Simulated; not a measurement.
Write the native input for the program that does the following.

```
Task                  : relaxation of cell and atoms
Functional            : PBEsol
Potentials or basis   : built-in PAW
Cutoff                : 420 eV (not typed: the program's choice for these potentials)
k mesh                : 7 × 7 × 7
Occupations           : fermi-dirac, width 0.05 eV
Spin                  : no spin polarisation
Target pressure       : 30 GPa
Target pressure (GPa) : 30
```

TiAl3:

```
Ti Al
1.0
     3.95567    0.00000    0.00000
     0.00000    3.95567    0.00000
     0.00000    0.00000    3.95567
Ti Al
1 3
Direct
  0.00000 0.00000 0.00000
  0.00000 0.50000 0.50000
  0.50000 0.00000 0.50000
  0.50000 0.50000 0.00000
```

The cell comes from a database or a generator and needn't be the stable form of this composition.

These files were run (other wordings do the same):

input.yaml

```yaml
crystal:
  lattice:
    - [3.95567125, 0.0, 0.0]
    - [0.0, 3.95567125, 0.0]
    - [0.0, 0.0, 3.95567125]
  atoms:
    - { symbol: Ti, position: [0.0, 0.0, 0.0] }
    - { symbol: Al, position: [0.0, 0.5, 0.5] }
    - { symbol: Al, position: [0.5, 0.0, 0.5] }
    - { symbol: Al, position: [0.5, 0.5, 0.0] }
hamiltonian:
  xc: pbesol
  pseudopotentials: { kind: paw }
kpoints:
  mp_grid: { grid: [7, 7, 7] }
scf:
  occupations: { method: fermi_dirac, width: 0.05 }
output:
  forces: true
  stress: true
  eigenvalues: true
relax:
  f_tol: 0.01
  max_steps: 40
  cell: { stress_tol: 0.05, p_target: 30.0 }
```

Potentials or basis: built-in PAW.

Run with:

```sh
$ dft run input.yaml --threads 2 --pin off --max-ram 5632MiB --backend cpu --events-out ev --progress --plain --runs-dir out
```

Results of the run:

```json
{
  "Relaxed volume": "12.78 Å³/atom",
  "Relaxed cell": "a = 3.711 Å, b = 3.711 Å, c = 3.711 Å, α = 90.00°, β = 90.00°, γ = 90.00°",
  "Space group after relaxing (to 0.05 Å)": "Pm-3m (No. 221)",
  "Energy change on relaxing (the enthalpy is what falls)": "+209.4 meV/atom",
  "Ionic steps": "8",
  "Pressure after relaxing": "30.0 GPa",
  "Band gap on the k mesh": "none (metal or under the smearing width)"
}
```

Caveat: the volume moved by over 15 %; the plane-wave basis is chosen anew once the cell has moved, so the energies of steps on either side of that aren't comparable; the PAW data sets come from PBE, with cores solved anew for the run's functional, which leaves a small shift of forces and pressure.

Wall time 5.3 s on 2 threads of Arm Neoverse V2 (shared host), peak memory 0.33 GiB.
